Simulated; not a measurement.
# Sn (Immm): notebook, part 2 of 2

The steps go on from the part before.

## 3. Single point, PBEsol, collinear spin, ferromagnetic start, 26.95 Å³/atom (volume scaled by 0.94)

input.yaml reads:

```yaml
crystal:
  lattice:
    - [-1.6912936206, 1.7393011766, 2.2906073406]
    - [1.6912936206, -1.7393011766, 2.2906073406]
    - [1.6912936206, 1.7393011766, -2.2906073406]
  atoms:
    - { symbol: Sn, position: [0.0, 0.0, 0.0], spin: 0.5 }
kpoints:
  mp_grid: { grid: [11, 11, 11] }
scf:
  occupations: { method: gaussian, width: 0.1 }
hamiltonian:
  xc: pbesol
  pseudopotentials: { kind: all_electron, lapw: { basis_error: 0.002 } }
magnetization:
  spin_polarized: true
output:
  forces: true
  stress: true
  eigenvalues: true
```

Potentials or basis: all-electron LAPW, scalar-relativistic.

Run with:

```sh
dft run input.yaml --threads 1 --pin off --max-ram 2560MiB --backend cpu --events-out ev --progress --plain --runs-dir out
```

What it wrote:

```text
Warning: RAYON_NUM_THREADS=1 ignored (pool sized by the plan → 1); use --threads N
LAPW: plane waves up to 6.276 Å⁻¹, error target 2.0e-3 eV per atom; small_component_spin mean_spin; Sn in spheres of 1.668 Å, 22 of its electrons in bands, Dirac shells [] (how accurate: hamiltonian.pseudopotentials.lapw.basis_error, Limitations)
Engine: dft, x86_64-unknown-linux-gnu
Pseudopotentials: kind: all_electron
Pseudopotential: Sn, LAPW, valence charge 22, lapw/all_electron/scalar/gaussian/Sn, Koelling and Harmon's equation, gaussian nucleus
Functional definition: PBEsol
  exchange = pbesol_x
  correlation = pbesol_c
Crystal: 1 atoms, lattice volume = 26.953 Å³
Basis set: ecut = 150.06415264663738 eV, 113 PW (Γ), exchange–correlation at level 2
Bands: 16, of which v1, the nominal top of the filled ones, is band 11 counted from 1 (10 counted from 0)
Symmetry: 8 space group operations
Space group: Immm (ITA 71), of the structure as read, at distance tolerance 3.0e-5 Å
Magnetic group: BNS 71.533 (UNI 631), of the structure as read, at distance tolerance 3.0e-5 Å
k-points: 216 of 1331
Non-local potential: Sn, projectors of the file, none
Initial density: superposition of atomic densities (chi_scale 0.1, normalization cell)
Starting moments: Σ|m| = 0.5 μB on 1 of 1 site
Initial wavefunctions: plane waves of lowest kinetic energy (no species holds an atomic orbital)
Functional: x = pbesol(κ = 0.804, μ = 0.12345679012345678), c = pbesol(β = 0.046)
iter 1 solved again at ethr=1.88e-5 eV; its pass at ethr=1.00e-1 eV (dr2=4.15e-3 eV) is discarded
SCF iter   1: F=—  HF=-168014.976190 eV  |F-HF|=—  |Δ(HF+E_count)|=         —  Δρ=7.91e-3 (↑7.91e-3 ↓7.63e-3)  dr2=4.20e-3  dr2_m=1.36e-2  M=0.104 μB ∫|m|=0.110 μB  β_m=0.30  ethr=1.88e-5  ⟨swp⟩=3.8  Hψ=50262  notcnv=0
preconditioner: auto → Kerker (q_TF=auto, 2.638 Å⁻¹)  [metal: Δε(μ)=0.016 eV  Ē_g=24.318 eV  σ=0.100 eV  W_gap=0.09  n_scr=12 (ndim 8)  ℏωp=26.8 eV  f_vac=0.000  D(μ)=0.46/eV (n_scr^D=0)]
spin=Collinear: Kerker preconditioning applied to the charge; magnetization (m = ρ↑ − ρ↓) channel mixes plain (no charge-response kernel on spin).
[... 17 lines left out ...]
SCF converged after 13 iterations
Magnetization: -0.0000 μB (11.0000 up, 11.0000 down)
Absolute magnetization: 0.0000 μB (∫|ρ↑−ρ↓|)
Spin contamination: 0.0000 ħ² per cell (⟨S²⟩ above its minimum at these occupations)
Per-site moments (μB) at R_I (Å): [(-6.750011216638541e-7, 1.6682718866419688)]
Free energy (F): -168015.005577 eV
Harris-Foulkes:  -168015.005577 eV  (|F-HF|=2.91e-11)
Internal energy: -168015.003255 eV  (E = F + TS)
E sigma→0 (E₀):  -168015.004416 eV
Entropy (-TS):   -0.002322 eV (-2.322 meV/atom)
Fermi energy:    13.821588 eV
--- Per-component energies (eV) ---
  E_band       = -697.210479
  E_kinetic    = 176691.018420
  E_xc         = -4422.119712
  E_electrostatic = -340283.901963  (all electrons and nuclei)
  E_smearing   = -0.002322  (= −TS)
  E_closure    = 0.000000  (closes the sum)
  E_atoms      = -168010.797820  (free atoms, spherical and without spin; not in F)
  Σ components = -168015.005577   (vs F -168015.005577, Δ=0.00e0)
  Basis errors (estimates in eV, not in F): energy 4.3e-4 per atom: plane waves 4.2e-4 (2.2e-4 summed), levels above the bands 0.0e0, relativity 7.4e-9, radial functions 8.1e-6, core shells 1.2e-10; eigenvalues (radial functions only) 4.8e-4; not estimated: angular momenta, meshes, grids; target (lapw.basis_error) 2.0e-3; muffin-tin radii Sn 1.668 Å
--- Forces (eV/Å), atoms counted from 1 ---
  atom   1  Sn     0.00000000     0.00000000     0.00000000
  max |Σ_I F_I| component: 4.93e-32 eV/Å
--- Stress (GPa, compression-positive) ---
        0.002032      -0.000000      -0.000000
       -0.000000      -1.859796       0.000000
       -0.000000       0.000000      -0.462823
  P = ⅓ Tr σ = -0.7735 GPa (-7.735 kbar)
--- Band table (eV; the first three rows and the last of 432) ---
  k-point 0 ↑: bands = ["-115.4211", "-71.2561", "-71.2522", "-71.2483", "-7.6542", "-7.6368", "-7.6117", "-7.5746", "-7.5332", "2.6270", "21.3436", "21.4888", "21.9444", "24.5290", "25.3211", "25.8365"]
  k-point 1 ↑: bands = ["-115.4211", "-71.2563", "-71.2524", "-71.2484", "-7.6547", "-7.6273", "-7.6009", "-7.5777", "-7.5320", "2.8473", "20.5033", "20.5037", "20.9972", "23.2671", "25.9659", "26.7192"]
  k-point 2 ↑: bands = ["-115.4210", "-71.2567", "-71.2528", "-71.2487", "-7.6705", "-7.5927", "-7.5867", "-7.5712", "-7.5235", "3.5092", "18.7848", "18.9108", "19.2184", "21.9180", "23.0119", "29.1853"]
  k-point 215 ↓: bands = ["-115.4208", "-71.2578", "-71.2538", "-71.2514", "-7.7061", "-7.6604", "-7.4876", "-7.4557", "-7.4526", "9.5333", "10.6626", "14.6822", "15.2062", "18.7095", "20.6663", "32.6383"]
```

It took 15 s on 1 thread of AMD EPYC 9R45 (Zen 5), shared host; peak memory 0.46 GiB.

What came out:

```yaml
Free_energy: -168015.0056 eV
Pressure: -0.8 GPa
Band_gap_on_the_k_mesh: none (metal or under the smearing width)
Net_moment: 0.00 μB per cell
Absolute_moment: 0.00 μB per cell
```

Caveat: the starting moments weren't kept.

## 4. Single point, PBEsol, collinear spin, ferromagnetic start, 27.53 Å³/atom (volume scaled by 0.96)

input.yaml: that of step 3 with these lines changed.

```diff
@@ -2,5 +2,5 @@
   lattice:
-    - [-1.6912936206, 1.7393011766, 2.2906073406]
-    - [1.6912936206, -1.7393011766, 2.2906073406]
-    - [1.6912936206, 1.7393011766, -2.2906073406]
+    - [-1.7032045314, 1.75155018, 2.3067389097]
+    - [1.7032045314, -1.75155018, 2.3067389097]
+    - [1.7032045314, 1.75155018, -2.3067389097]
   atoms:
```

Run with:

```sh
dft run input.yaml --threads 1 --pin off --max-ram 2560MiB --backend cpu --events-out ev --progress --plain --runs-dir out
```

Wall time 14 s (1 thread of AMD EPYC 9R45 (Zen 5), shared host); peak memory 0.46 GiB.

The run converged. Its results:

| Property | Result |
| --- | --- |
| Free energy | -168015.0009 eV |
| Pressure | -1.8 GPa |
| Band gap on the k mesh | none (metal or under the smearing width) |
| Net moment | 0.00 μB per cell |
| Absolute moment | 0.00 μB per cell |

Caveat: the starting moments weren't kept.

## 5. Single point, PBEsol, collinear spin, ferromagnetic start, 28.10 Å³/atom (volume scaled by 0.98)

input.yaml: that of step 4 with these lines changed.

```diff
@@ -2,5 +2,5 @@
   lattice:
-    - [-1.7032045314, 1.75155018, 2.3067389097]
-    - [1.7032045314, -1.75155018, 2.3067389097]
-    - [1.7032045314, 1.75155018, -2.3067389097]
+    - [-1.7149511408, 1.7636302181, 2.3226479567]
+    - [1.7149511408, -1.7636302181, 2.3226479567]
+    - [1.7149511408, 1.7636302181, -2.3226479567]
   atoms:
```

Run with:

```sh
dft run input.yaml --threads 1 --pin off --max-ram 2560MiB --backend cpu --events-out ev --progress --plain --runs-dir out
```

It took 14 s on 1 thread of AMD EPYC 9R45 (Zen 5), shared host; peak memory 0.46 GiB.

The run converged. Its results:

| Property | Result |
| --- | --- |
| Free energy | -168014.9926 eV |
| Pressure | -2.8 GPa |
| Band gap on the k mesh | none (metal or under the smearing width) |
| Net moment | 0.00 μB per cell |
| Absolute moment | 0.00 μB per cell |

Caveat: the starting moments weren't kept.

## 6. Single point, PBEsol, collinear spin, ferromagnetic start, 28.67 Å³/atom

input.yaml: that of step 5 with these lines changed.

```diff
@@ -2,5 +2,5 @@
   lattice:
-    - [-1.7149511408, 1.7636302181, 2.3226479567]
-    - [1.7149511408, -1.7636302181, 2.3226479567]
-    - [1.7149511408, 1.7636302181, -2.3226479567]
+    - [-1.726539, 1.775547, 2.338342]
+    - [1.726539, -1.775547, 2.338342]
+    - [1.726539, 1.775547, -2.338342]
   atoms:
```

Potentials or basis: all-electron LAPW, scalar-relativistic.

Run with:

```sh
dft run input.yaml --threads 1 --pin off --max-ram 2560MiB --backend cpu --events-out ev --progress --plain --runs-dir out
```

Run time: 14 s. Hardware: 1 thread of AMD EPYC 9R45 (Zen 5), shared host; peak memory 0.46 GiB.

Results (log left out):

```
Free energy            : -168014.9812 eV
Pressure               : -3.6 GPa
Band gap on the k mesh : none (metal or under the smearing width)
Net moment             : 0.00 μB per cell
Absolute moment        : 0.00 μB per cell
```

Caveat: the starting moments weren't kept.

## 7. Single point, PBEsol, collinear spin, ferromagnetic start, 29.25 Å³/atom (volume scaled by 1.02)

input.yaml: that of step 6 with these lines changed.

```diff
@@ -2,5 +2,5 @@
   lattice:
-    - [-1.726539, 1.775547, 2.338342]
-    - [1.726539, -1.775547, 2.338342]
-    - [1.726539, 1.775547, -2.338342]
+    - [-1.7379733663, 1.7873059321, 2.3538281599]
+    - [1.7379733663, -1.7873059321, 2.3538281599]
+    - [1.7379733663, 1.7873059321, -2.3538281599]
   atoms:
```

Run with:

```sh
dft run input.yaml --threads 1 --pin off --max-ram 2560MiB --backend cpu --events-out ev --progress --plain --runs-dir out
```

It took 14 s on 1 thread of AMD EPYC 9R45 (Zen 5), shared host; peak memory 0.46 GiB.

Results (log left out):

| Item | Value |
| --- | --- |
| Free energy | -168014.9669 eV |
| Pressure | -4.3 GPa |
| Band gap on the k mesh | none (metal or under the smearing width) |
| Net moment | 0.00 μB per cell |
| Absolute moment | 0.00 μB per cell |

Caveat: the starting moments weren't kept.

## 8. Single point, PBEsol, collinear spin, ferromagnetic start, 29.82 Å³/atom (volume scaled by 1.04)

input.yaml: that of step 7 with these lines changed.

```diff
@@ -2,5 +2,5 @@
   lattice:
-    - [-1.7379733663, 1.7873059321, 2.3538281599]
-    - [1.7379733663, -1.7873059321, 2.3538281599]
-    - [1.7379733663, 1.7873059321, -2.3538281599]
+    - [-1.7492592239, 1.79891214, 2.3691131866]
+    - [1.7492592239, -1.79891214, 2.3691131866]
+    - [1.7492592239, 1.79891214, -2.3691131866]
   atoms:
```

Run with:

```sh
dft run input.yaml --threads 1 --pin off --max-ram 2560MiB --backend cpu --events-out ev --progress --plain --runs-dir out
```

Run time: 15 s. Hardware: 1 thread of AMD EPYC 9R45 (Zen 5), shared host; peak memory 0.47 GiB.

Results (log left out):

```yaml
Free_energy: -168014.9503 eV
Pressure: -5.0 GPa
Band_gap_on_the_k_mesh: none (metal or under the smearing width)
Net_moment: 0.00 μB per cell
Absolute_moment: 0.00 μB per cell
```

Caveat: the starting moments weren't kept.

## 9. Single point, PBEsol, collinear spin, ferromagnetic start, 30.39 Å³/atom (volume scaled by 1.06)

input.yaml: that of step 8 with these lines changed.

```diff
@@ -2,5 +2,5 @@
   lattice:
-    - [-1.7492592239, 1.79891214, 2.3691131866]
-    - [1.7492592239, -1.79891214, 2.3691131866]
-    - [1.7492592239, 1.79891214, -2.3691131866]
+    - [-1.7604013028, 1.810370488, 2.3842034864]
+    - [1.7604013028, -1.810370488, 2.3842034864]
+    - [1.7604013028, 1.810370488, -2.3842034864]
   atoms:
```

Potentials or basis: all-electron LAPW, scalar-relativistic.

Run with:

```sh
dft run input.yaml --threads 1 --pin off --max-ram 2560MiB --backend cpu --events-out ev --progress --plain --runs-dir out
```

Wall time 15 s (1 thread of AMD EPYC 9R45 (Zen 5), shared host); peak memory 0.45 GiB.

It converged, with:

```
Free energy            : -168014.9314 eV
Pressure               : -5.5 GPa
Band gap on the k mesh : none (metal or under the smearing width)
Net moment             : 0.00 μB per cell
Absolute moment        : 0.00 μB per cell
```

Caveat: the starting moments weren't kept.

## 10. Equation of state, PBEsol, collinear spin, ferromagnetic start

No new run: the results of the series are fitted here.

What came out:

```
Equilibrium volume                        : 26.58 Å³/atom (rough: see the caveat)
Bulk modulus at fixed shape and positions : 57 GPa (rough)
```

Energy against volume, from the lowest point:
| volume (Å³/atom) | energy (meV/atom) |
| --- | --- |
| 26.953 | 0.00 |
| 27.526 | 4.71 |
| 28.100 | 12.99 |
| 28.673 | 24.42 |
| 29.247 | 38.64 |
| 29.820 | 55.31 |
| 30.394 | 74.14 |

Caveat: the minimum lies near or beyond the end of the volumes run; the cell was scaled at fixed shape and fractional positions, which overstates the stiffness of a crystal with free parameters, most of all of layers and chains; the starting moments weren't kept.
